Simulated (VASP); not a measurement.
Ti2SnC under changes of volume

One of the cells (15.198 Å³/atom); the others are scaled copies at fixed shape and fractional positions:

```xyz
8
Lattice="3.1912 0.0000 0.0000 -1.5956 2.7636 0.0000 0.0000 0.0000 13.7859" Properties=species:S:1:pos:R:3 pbc="T T T"
Sn    1.5956    0.9212    3.4465
Sn    0.0000    1.8424   10.3394
Ti    1.5956    0.9212   12.6645
Ti    1.5956    0.9212    8.0143
Ti    0.0000    1.8424    5.7716
Ti    0.0000    1.8424    1.1214
C     0.0000    0.0000    6.8930
C     0.0000    0.0000    0.0000
```

The cell comes from a database or a generator and needn't be the stable form of this composition.

```yaml
Program: VASP 6.6.1
Functional: PBEsol
Potentials_or_basis: VASP PAW PBE potentials, release 64 (Sn_d, Ti_sv, C)
Cutoff: 520 eV
k_mesh: 10 × 10 × 2
Occupations: fermi-dirac, width 0.05 eV
Spin: no spin polarisation
```

| volume (Å³/atom) | energy over the lowest point (meV/atom) | pressure (GPa) | largest force (eV/Å) |
| --- | --- | --- | --- |
| 14.006 | ? | ? | ? |
| 14.304 | 2.02 | 2.8 | 0.135 |
| 14.602 | 0.00 | -0.7 | 0.042 |
| 15.198 | 14.01 | -6.7 | 0.361 |
| 15.496 | 28.85 | -9.3 | 0.505 |
| 15.794 | 48.20 | -11.6 | 0.640 |

**Question.** What does the run at 14.006 Å³/atom give?

**Answer.** Energy over the lowest point 10.98 meV/atom; pressure 6.7 GPa; largest force 0.325 eV/Å.

Worked out: A Birch-Murnaghan fit of order 3 (a polynomial in V^(-2/3)) to the other rows has its minimum at 14.54 Å³/atom with B0 = V·E''(V) = 167 GPa and B' = 4.2 at fixed shape and positions, which overstates the stiffness. It gives 10.98 meV/atom at 14.006 Å³/atom, against the run's 10.98, and -dE/dV = 6.8 GPa, against 6.7.

Energies are extrapolated to zero smearing.

Caveats: the PAW data sets were made with another functional, which shifts forces and pressure a little.

Cost: 6 timed runs behind this (PBEsol equation of state; inputs of 8 atoms) took 50 to 68 s of wall time each (median 57 s), on 2 MPI ranks of Intel Xeon Platinum 8559C (Emerald Rapids). Launch command: `mpirun -np 2 vasp_std > vasp.out`. The hosts were shared with other jobs, which can slow a run.
